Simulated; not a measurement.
# TiSe2: stress in a strained cell

TiSe2 is deformed so: zz strain of +2 %. What stress and forces result, by LAPW, PAW and all-electron datasets made for the crystal?

A COD entry behind a cell of this session may itself be a prediction, so a difference from it is no test against experiment.

Computed with an electronic-structure code (DFT PBEsol, scalar-relativistic, unless a step's input says otherwise).

### 1 The starting structure

Symmetry: P-3m1, No. 164, trigonal system. Conventional cell: a = 3.536 Å, b = 3.536 Å, c = 6.004 Å, α = 90.00°, β = 90.00°, γ = 120.00°. Around Ti (site symmetry -3m) lie 6 Se at 2.55 Å. Se (site symmetry 3m) is surrounded by 3 Ti at 2.55 Å.

Coordinates:

```cif
data_structure
_symmetry_space_group_name_H-M 'P 1'
_symmetry_Int_Tables_number 1
_cell_length_a 3.5360
_cell_length_b 3.5360
_cell_length_c 6.0040
_cell_angle_alpha 90.000
_cell_angle_beta 90.000
_cell_angle_gamma 120.000
_cell_volume 65.01
loop_
_atom_site_label
_atom_site_type_symbol
_atom_site_fract_x
_atom_site_fract_y
_atom_site_fract_z
_atom_site_occupancy
Ti1 Ti 0.00000 0.00000 0.00000 1
Se1 Se 0.33333 0.66667 0.25520 1
Se2 Se 0.66667 0.33333 0.74480 1
```

Atoms are numbered in the order of the input: Ti1, Se2, Se3.

### 2 The deformed structure

Space group P-3m1 before, P-3m1 after.

### 3 All-electron LAPW

input.yaml reads:

```yaml
crystal:
  lattice:
    - [3.5360018066, 0.0, 0.0]
    - [-1.7680009033, 3.0622673924, 0.0]
    - [0.0, 0.0, 6.12408]
  atoms:
    - { symbol: Ti, position: [0.0, 0.0, 0.0] }
    - { symbol: Se, position: [0.3333333333, 0.6666666667, 0.2552] }
    - { symbol: Se, position: [0.6666666667, 0.3333333333, 0.7448] }
kpoints:
  mp_grid: { grid: [12, 12, 6] }
  band_path:
    path:
      - [0.0, 0.0, 0.0]
      - [0.5, 0.0, 0.0]
      - [0.3333333333, 0.3333333333, 0.0]
      - [0.0, 0.0, 0.0]
      - [0.0, 0.0, 0.5]
      - [0.5, 0.0, 0.5]
      - [0.3333333333, 0.3333333333, 0.5]
      - [0.0, 0.0, 0.5]
      - [0.5, 0.0, 0.5]
    npoints: 5
scf:
  occupations: { method: fermi_dirac, width: 0.03 }
hamiltonian:
  xc: pbesol
  pseudopotentials: { kind: all_electron, lapw: { basis_error: 0.001 } }
output:
  forces: true
  stress: true
  eigenvalues: true
```

The run is started by

```bash
$ dft run input.yaml --threads 1 --pin off --max-ram 6144MiB --backend cpu --events-out ev --progress --plain --runs-dir out
```

What it wrote:

```text
LAPW: plane waves up to 8.339 Å⁻¹, error target 1.0e-3 eV per atom; small_component_spin mean_spin; Ti in spheres of 1.293 Å, 12 of its electrons in bands, Dirac shells []; Se in spheres of 1.278 Å, 24 of its electrons in bands, Dirac shells []
Engine: dft
Pseudopotentials: kind: all_electron
Pseudopotential: Ti, LAPW, valence charge 12, Koelling and Harmon's equation, gaussian nucleus
Pseudopotential: Se, LAPW, valence charge 24, Koelling and Harmon's equation, gaussian nucleus
Functional definition: PBEsol
  exchange = pbesol_x
  correlation = pbesol_c
Crystal: 3 atoms, lattice volume = 66.313 Å³
Basis set: ecut = 264.9683082798292 eV, 665 PW (Γ), exchange–correlation at level 2
Bands: 36, of which v1, the nominal top of the filled ones, is band 30 counted from 1 (29 counted from 0)
Symmetry: 12 space group operations
Space group: P-3m1 (ITA 164), of the structure as read, at distance tolerance 4.0e-5 Å
k-points: 100 of 864
Non-local potential: Ti, projectors of the file, none
Non-local potential: Se, projectors of the file, none
Initial density: superposition of atomic densities (chi_scale 0.1, normalization cell, long waves kept (reshape's long-wave potential 0.12 eV rms))
Initial wavefunctions: plane waves of lowest kinetic energy (no species holds an atomic orbital)
Functional: x = pbesol(κ = 0.804, μ = 0.12345679012345678), c = pbesol(β = 0.046)
iter 1 solved again at ethr=1.52e-3 eV; its pass at ethr=1.00e-1 eV (dr2=9.15e-1 eV) is discarded
SCF iter   1: F=—  HF=-155373.026984 eV  |F-HF|=—  |Δ(HF+E_count)|=         —  Δρ=3.20e-2  dr2=9.16e-1  ethr=1.52e-3  ⟨swp⟩=2.0  Hψ=23462  notcnv=0
preconditioner: auto → LDOS  [metal: Δε(μ)=0.014 eV  Ē_g=8.246 eV  σ=0.030 eV  W_gap=0.11  n_scr=22 (ndim 8)  ℏωp=18.2 eV  f_vac=0.057  D(μ)=0.43/eV (n_scr^D=2)  β→1.0]
SCF iter   2: F=—  HF=-155373.561596 eV  |F-HF|=—  |Δ(HF+E_count)|=   5.35e-1  Δρ=4.88e-2  dr2=2.75e0  ethr=1.52e-3  ⟨swp⟩=3.0  Hψ=12698  notcnv=0  recentre
SCF iter   3: F=—  HF=-155372.639690 eV  |F-HF|=—  |Δ(HF+E_count)|=   9.22e-1  Δρ=1.33e-2  dr2=1.65e-1  ethr=1.52e-3  ⟨swp⟩=3.0  Hψ=12235  notcnv=0
iter 4 solved again at ethr=1.12e-5 eV; its pass at ethr=2.75e-4 eV (dr2=6.73e-3 eV) is discarded
SCF iter   4: F=—  HF=-155372.590313 eV  |F-HF|=—  |Δ(HF+E_count)|=   4.94e-2  Δρ=2.14e-3  dr2=6.72e-3  ethr=1.12e-5  ⟨swp⟩=2.0  Hψ=18913  notcnv=0
SCF iter   5: F=—  HF=-155372.587571 eV  |F-HF|=—  |Δ(HF+E_count)|=         —  Δρ=2.55e-4  dr2=1.85e-5  ethr=1.12e-5  ⟨swp⟩=2.8  Hψ=11196  notcnv=0
the basis was enlarged: its passes take 176.3 KiB over the memory plan, 1 of 1 planned eigensolver slots
SCF iter   6: F=—  HF=-155372.587578 eV  |F-HF|=—  |Δ(HF+E_count)|=   6.93e-6  Δρ=6.34e-5  dr2=3.12e-6  ethr=3.09e-8  ⟨swp⟩=3.0  Hψ=11519  notcnv=0
SCF iter   7: F=—  HF=-155372.587576 eV  |F-HF|=—  |Δ(HF+E_count)|=   2.59e-6  Δρ=1.32e-5  dr2=7.30e-8  ethr=5.20e-9  ⟨swp⟩=2.0  Hψ=10916  notcnv=0
SCF iter   8: F=-155372.587575 eV  HF=-155372.587575 eV  |F-HF|=3.68e-8  |Δ(HF+E_count)|=   8.07e-8  Δρ=4.83e-6  dr2=8.57e-9  ethr=1.22e-10  ⟨swp⟩=2.2  Hψ=10931  notcnv=0
SCF 1 converged in 8 iterations: F = -155372.587575 eV  dr2 = 8.57e-9
NSCF: frozen V_eff on 41 k-points
SCF converged after 8 iterations
Free energy (F): -155372.587575 eV
Harris-Foulkes:  -155372.587575 eV  (|F-HF|=3.68e-8)
Internal energy: -155372.584540 eV  (E = F + TS)
E sigma→0 (E₀):  -155372.586058 eV
Entropy (-TS):   -0.003035 eV (-1.012 meV/atom)
Fermi energy:    9.753360 eV
--- Per-component energies (eV) ---
  E_band       = -3349.909144
  E_kinetic    = 158707.749007
  E_xc         = -5821.308284
  E_electrostatic = -308259.025263  (all electrons and nuclei)
  E_smearing   = -0.003035  (= −TS)
  E_closure    = 0.000000  (closes the sum)
  E_atoms      = -155354.288798  (free atoms, spherical and without spin; not in F)
  Σ components = -155372.587575   (vs F -155372.587575, Δ=0.00e0)
  Basis errors (estimates in eV, not in F): energy 3.8e-4 per atom: plane waves 3.5e-4 (2.0e-4 summed), levels above the bands 3.9e-85, relativity 2.2e-8, radial functions 3.6e-5, core shells 6.4e-7; eigenvalues (radial functions only) 1.3e-6; not estimated: angular momenta, meshes, grids; target (lapw.basis_error) 1.0e-3; muffin-tin radii Ti 1.293 Å, Se 1.278 Å
--- Forces (eV/Å), atoms counted from 1 ---
  atom   1  Ti    -0.00000000     0.00000000     0.00000000
  atom   2  Se     0.00000000    -0.00000000    -0.38552472
  atom   3  Se    -0.00000000     0.00000000     0.38552472
  max |Σ_I F_I| component: 4.63e-18 eV/Å
--- Stress (GPa, compression-positive) ---
       -3.790311       0.000000       0.000000
       -0.000000      -3.790311      -0.000000
        0.000000      -0.000000      -3.802273
  P = ⅓ Tr σ = -3.7943 GPa (-37.943 kbar)
--- Band table (eV; the first three rows and the last of 100) ---
  k-point 0: bands = ["-197.4181", "-197.4181", "-137.0871", "-137.0871", "-137.0871", "-137.0871", "-137.0745", "-137.0745", "-47.5888", "-37.5254", "-37.5254", "-37.5252", "-37.5252", "-37.5160", "-37.5160", "-37.5155", "-37.5155", "-37.5103", "-37.5098", "-23.9167", "-23.9055", "-23.9055", "-4.0822", "-2.7612", "4.4921", "7.6138", "7.6138", "9.8361", "10.2489", "10.2489", "10.3087", "10.3087", "10.3425", "13.0513", "13.0513", "15.2923"]
  k-point 1: bands = ["-197.4181", "-197.4181", "-137.0871", "-137.0871", "-137.0871", "-137.0871", "-137.0745", "-137.0745", "-47.5888", "-37.5255", "-37.5255", "-37.5252", "-37.5252", "-37.5160", "-37.5160", "-37.5155", "-37.5155", "-37.5103", "-37.5099", "-23.9167", "-23.9055", "-23.9055", "-4.0209", "-2.8627", "4.7377", "7.6257", "7.6257", "9.0866", "10.2393", "10.2393", "10.2640", "10.2640", "10.6687", "13.1244", "13.1244", "15.5049"]
  k-point 2: bands = ["-197.4181", "-197.4181", "-137.0871", "-137.0871", "-137.0871", "-137.0871", "-137.0745", "-137.0745", "-47.5888", "-37.5256", "-37.5256", "-37.5251", "-37.5251", "-37.5159", "-37.5159", "-37.5156", "-37.5156", "-37.5102", "-37.5100", "-23.9167", "-23.9055", "-23.9055", "-3.8566", "-3.1040", "5.3897", "7.6503", "7.6503", "7.9456", "10.1574", "10.1574", "10.2415", "10.2415", "10.8600", "13.2683", "13.2683", "15.7115"]
  k-point 99: bands = ["-197.4181", "-197.4181", "-137.0871", "-137.0871", "-137.0871", "-137.0871", "-137.0745", "-137.0745", "-47.5809", "-37.5249", "-37.5244", "-37.5244", "-37.5238", "-37.5161", "-37.5161", "-37.5159", "-37.5156", "-37.5091", "-37.5091", "-23.9665", "-23.9665", "-23.8944", "-2.3551", "-2.3551", "5.5936", "5.5936", "6.0045", "6.6870", "7.6991", "7.6991", "10.9140", "11.0085", "11.0085", "13.1201", "13.1201", "16.5901"]
```

It took 58 s on 1 thread of Arm Neoverse V2, shared host; peak memory 0.66 GiB.

This run gives: pressure -3.79 GPa; no gap; largest force 0.386 eV/Å.

### 4 Frozen-core PAW

input.yaml reads:

```yaml
crystal:
  lattice:
    - [3.5360018066, 0.0, 0.0]
    - [-1.7680009033, 3.0622673924, 0.0]
    - [0.0, 0.0, 6.12408]
  atoms:
    - { symbol: Ti, position: [0.0, 0.0, 0.0] }
    - { symbol: Se, position: [0.3333333333, 0.6666666667, 0.2552] }
    - { symbol: Se, position: [0.6666666667, 0.3333333333, 0.7448] }
kpoints:
  mp_grid: { grid: [12, 12, 6] }
scf:
  occupations: { method: fermi_dirac, width: 0.03 }
hamiltonian:
  xc: pbesol
  pseudopotentials: { kind: paw }
output:
  forces: true
  stress: true
  eigenvalues: true
  efg: { contact_densities: true }
```

The run is started by

```bash
$ dft run input.yaml --threads 1 --pin off --max-ram 6144MiB --backend cpu --events-out ev --progress --plain --runs-dir out
```

What it wrote:

```text
Engine: dft
Pseudopotentials: kind: paw
Pseudopotential: Ti, paw, valence charge 12, recommended cutoff 420 eV (normal)
Pseudopotential: Se, paw, valence charge 16, recommended cutoff 420 eV (normal)
Functional definition: PBEsol
  exchange = pbesol_x
  correlation = pbesol_c
Crystal: 3 atoms, lattice volume = 66.313 Å³
Basis set: ecut = 420 eV, 1299 PW (Γ), exchange–correlation on 48×48×90 points (8 copies of the dense FFT grid, shifted against one another)
Bands: 27, of which v1, the nominal top of the filled ones, is band 22 counted from 1 (21 counted from 0)
Symmetry: 12 space group operations
Space group: P-3m1 (ITA 164), of the structure as read, at distance tolerance 4.0e-5 Å
k-points: 100 of 864
Non-local potential: Ti, projectors of the file, l = 0: 3, l = 1: 2, l = 2: 3, l = 3: 1
Non-local potential: Se, projectors of the file, l = 0: 2, l = 1: 2, l = 2: 3, l = 3: 1
PAW form: soft (Blöchl's): semilocal exchange-correlation on the pseudo side does not see the compensation charge
PAW frozen core: Ti, regenerated for the run's functional, and the local potential with it (the file was generated under x = pbe(κ = 0.804, μ = 0.2195149727645171), c = pbe(β = 0.06672455060314922))
PAW frozen core: Se, regenerated for the run's functional, and the local potential with it (the file was generated under x = pbe(κ = 0.804, μ = 0.2195149727645171), c = pbe(β = 0.06672455060314922))
PAW one-centre angular grid: Ti, 590 points (default); XC on 64 Gauss nodes
PAW one-centre angular grid: Se, 590 points (default); XC on 64 Gauss nodes
Initial density: superposition of atomic densities (neutral atoms: chi_scale 0, normalization atom), corrected by the library's trained network
Initial wavefunctions: pseudopotential atomic-orbital guess
Functional: x = pbesol(κ = 0.804, μ = 0.12345679012345678), c = pbesol(β = 0.046)
SCF iter   1: F=—  HF=-13325.707307 eV  |F-HF|=—  |Δ(HF+E_count)|=         —  Δρ=5.12e-3  dr2=2.33e-2  ethr=1.77e-3  ⟨swp⟩=6.0  Hψ=10238  notcnv=0
preconditioner: auto → LDOS  [metal: Δε(μ)=0.020 eV  Ē_g=7.120 eV  σ=0.030 eV  W_gap=0.16  n_scr=22 (ndim 8)  ℏωp=18.2 eV  f_vac=0.035  D(μ)=0.95/eV (n_scr^D=2)  β→1.0]
SCF iter   2: F=—  HF=-13325.710096 eV  |F-HF|=—  |Δ(HF+E_count)|=   2.79e-3  Δρ=6.69e-3  dr2=5.23e-2  ethr=5.29e-5  ⟨swp⟩=2.1  Hψ=6189  notcnv=0  defer=17
SCF iter   3: F=—  HF=-13325.704242 eV  |F-HF|=—  |Δ(HF+E_count)|=   5.85e-3  Δρ=9.30e-4  dr2=1.54e-3  ethr=5.29e-5  ⟨swp⟩=2.3  Hψ=4213  notcnv=0  defer=17
SCF iter   4: F=—  HF=-13325.704072 eV  |F-HF|=—  |Δ(HF+E_count)|=   1.69e-4  Δρ=1.49e-4  dr2=4.25e-5  ethr=3.51e-6  ⟨swp⟩=2.0  Hψ=3261  notcnv=0  defer=17
SCF iter   5: F=—  HF=-13325.704056 eV  |F-HF|=—  |Δ(HF+E_count)|=   1.60e-5  Δρ=2.74e-5  dr2=5.50e-7  ethr=9.65e-8  ⟨swp⟩=2.0  Hψ=4759  notcnv=0  defer=17
SCF iter   6: F=-13325.704056 eV  HF=-13325.704056 eV  |F-HF|=3.86e-8  |Δ(HF+E_count)|=   1.60e-7  Δρ=9.61e-6  dr2=5.64e-8  ethr=2.27e-10  ⟨swp⟩=6.0  Hψ=11665  notcnv=0
SCF 1 converged in 6 iterations: F = -13325.704056 eV  dr2 = 5.64e-8
SCF converged after 6 iterations
Free energy (F): -13325.704056 eV
Harris-Foulkes:  -13325.704056 eV  (|F-HF|=3.86e-8)
Internal energy: -13325.701027 eV  (E = F + TS)
E sigma→0 (E₀):  -13325.702541 eV
Entropy (-TS):   -0.003030 eV (-1.010 meV/atom)
Fermi energy:    9.209131 eV
--- Per-component energies (eV) ---
  E_band       = -939.421395
  E_kinetic    = 507.561143
  E_local      = -5843.981480  (includes V_loc(G=0)·N_el)
  E_nonlocal   = -1177.425169
  E_hartree    = 2812.769043
  E_xc         = -303.626231
  E_vxc        = -318.027072  (∫ρ·V_xc dr)
  E_paw        = -4757.055712  (= ΣΔE_a)
  E_vpaw       = 266.916495  (= ΣTr[D̂ρ^β])
  E_aug_tail   = -0.001125  (compensation charges beyond the density's cutoff)
  E_ewald      = -4566.097780
  E_core_change = 2.156285  (= ΣΔE_core)
  E_smearing   = -0.003030  (= −TS)
  E_closure    = 0.000000  (closes the sum)
  Σ components = -13325.704056   (vs F -13325.704056, Δ=0.00e0)
--- Forces (eV/Å), atoms counted from 1 ---
  atom   1  Ti    -0.00000000     0.00000000     0.00000000
  atom   2  Se     0.00000000     0.00000000    -0.38527911
  atom   3  Se    -0.00000000    -0.00000000     0.38527911
  max |Σ_I F_I| component: 1.16e-18 eV/Å
--- Stress (GPa, compression-positive) ---
       -3.787369       0.000000      -0.000000
        0.000000      -3.787369      -0.000000
       -0.000000      -0.000000      -3.802934
  P = ⅓ Tr σ = -3.7926 GPa (-37.926 kbar)
--- PAW observables at the nuclei: V_zz in 10²¹ V/m², potentials from the cell's mean, atoms counted from 1 ---
  atom   1  Ti V_zz =    -2.561546   η = 0.0000   by run symmetry: allowed
            electrostatic potential = -2526.087418 V   contact ρ = 56638.272308 e/Å³
  atom   2  Se V_zz =    -2.823486   η = 0.0000   by run symmetry: allowed
            electrostatic potential = -4710.783358 V   contact ρ = 262402.290347 e/Å³
  atom   3  Se V_zz =    -2.823486   η = 0.0000   by run symmetry: allowed
            electrostatic potential = -4710.783358 V   contact ρ = 262402.290347 e/Å³
--- Band table (eV; the first three rows and the last of 100) ---
  k-point 0: bands = ["-48.1332", "-38.0820", "-38.0820", "-38.0818", "-38.0818", "-38.0724", "-38.0724", "-38.0718", "-38.0718", "-38.0665", "-38.0661", "-24.4593", "-24.4484", "-24.4484", "-4.6270", "-3.3053", "3.9483", "7.0695", "7.0695", "9.2918", "9.7045", "9.7045", "9.7639", "9.7639", "9.7983", "12.5074", "12.5074"]
  k-point 1: bands = ["-48.1332", "-38.0820", "-38.0820", "-38.0817", "-38.0817", "-38.0723", "-38.0723", "-38.0719", "-38.0719", "-38.0665", "-38.0661", "-24.4593", "-24.4484", "-24.4484", "-4.5657", "-3.4068", "4.1939", "7.0815", "7.0815", "8.5423", "9.6948", "9.6948", "9.7192", "9.7192", "10.1246", "12.5804", "12.5804"]
  k-point 2: bands = ["-48.1332", "-38.0821", "-38.0821", "-38.0816", "-38.0816", "-38.0722", "-38.0722", "-38.0719", "-38.0719", "-38.0664", "-38.0662", "-24.4593", "-24.4484", "-24.4484", "-4.4014", "-3.6481", "4.8461", "7.1061", "7.1061", "7.4013", "9.6126", "9.6126", "9.6970", "9.6970", "10.3161", "12.7242", "12.7242"]
  k-point 99: bands = ["-48.1251", "-38.0814", "-38.0809", "-38.0809", "-38.0804", "-38.0725", "-38.0725", "-38.0723", "-38.0719", "-38.0653", "-38.0653", "-24.5095", "-24.5095", "-24.4369", "-2.8993", "-2.8993", "5.0494", "5.0494", "5.4606", "6.1427", "7.1553", "7.1553", "10.3692", "10.4638", "10.4638", "12.5762", "12.5762"]
```

Run time: 9.7 s. Hardware: 1 thread of Arm Neoverse V2, shared host; peak memory 0.47 GiB.

Read from it: pressure -3.79 GPa; no gap; largest force 0.385 eV/Å; Vzz Ti1 -2.56 (η = 0.00), Se2 -2.82 (η = 0.00) (10²¹ V/m²).

(Continued in part 2 of 2.)
